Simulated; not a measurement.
⁴¹K nuclear quadrupole resonance in K3SiF7

Cell: a Materials Project structure (computed, not necessarily an observed phase).

```
CELL_PARAMETERS angstrom
7.60982 0.00000 0.00000
0.00000 7.60982 0.00000
0.00000 0.00000 5.50605
ATOMIC_POSITIONS crystal
K 0.30759 0.80759 0.50000
K 0.80759 0.69241 0.50000
K 0.19241 0.30759 0.50000
K 0.69241 0.19241 0.50000
K 0.50000 0.50000 0.00000
K 0.00000 0.00000 0.00000
Si 0.00000 0.50000 0.00000
Si 0.50000 0.00000 0.00000
F 0.11041 0.61041 0.78000
F 0.88959 0.38959 0.78000
F 0.38959 0.11041 0.78000
F 0.61041 0.88959 0.78000
F 0.11041 0.61041 0.22000
F 0.61041 0.88959 0.22000
F 0.38959 0.11041 0.22000
F 0.88959 0.38959 0.22000
F 0.00000 0.00000 0.50000
F 0.50000 0.50000 0.50000
F 0.65733 0.15733 0.00000
F 0.15733 0.34267 0.00000
F 0.84267 0.65733 0.00000
F 0.34267 0.84267 0.00000
```

Sites (sets of like atoms) are named by element and the number of their first atom in this list.

Level of theory: DFT, PBE, plane waves and PAW, scalar-relativistic, 420 eV cutoff, Γ-centred 3×3×4 k-points, Fermi–Dirac smearing 0.02 eV.

⁴¹K: I = 3/2, Q = 73.40 mb (year-2017 value). Static lattice, zero field.

Problem. Predict the zero-field ⁴¹K lines of each site.

Solution. For I = 3/2 there is one line, ν = (|C_Q|/2)(1 + η²/3)^½.

```tsv
site	atoms	V_zz (10²¹ V/m²)	C_Q (MHz)	η	line frequencies (MHz)
K1	1, 2, 3, 4	-0.21	-0.370	0.75	0.201
K5	5, 6	-1.61	-2.85	0.00	1.43
```

Problem. And for 39K (I = 3/2, Q = 60.30 mb) on K5?

Solution. C_Q scales with Q to -2.34 MHz, with lines at 1.17 MHz.

An axis of threefold or higher order runs through K5, so V_zz lies along it and η is zero.

The largest force is 0.3 eV/Å, so the atoms aren't at the calculated equilibrium and relaxing them would move these values.

Hardware: 1 thread of Arm Neoverse N1 (aarch64; 8 cores open to the job, memory cap 2.5 GiB, no GPU), a shared host with a load of 0.3 a core. Wall time 53 s, CPU time 53 s, peak memory 0.67 GiB.
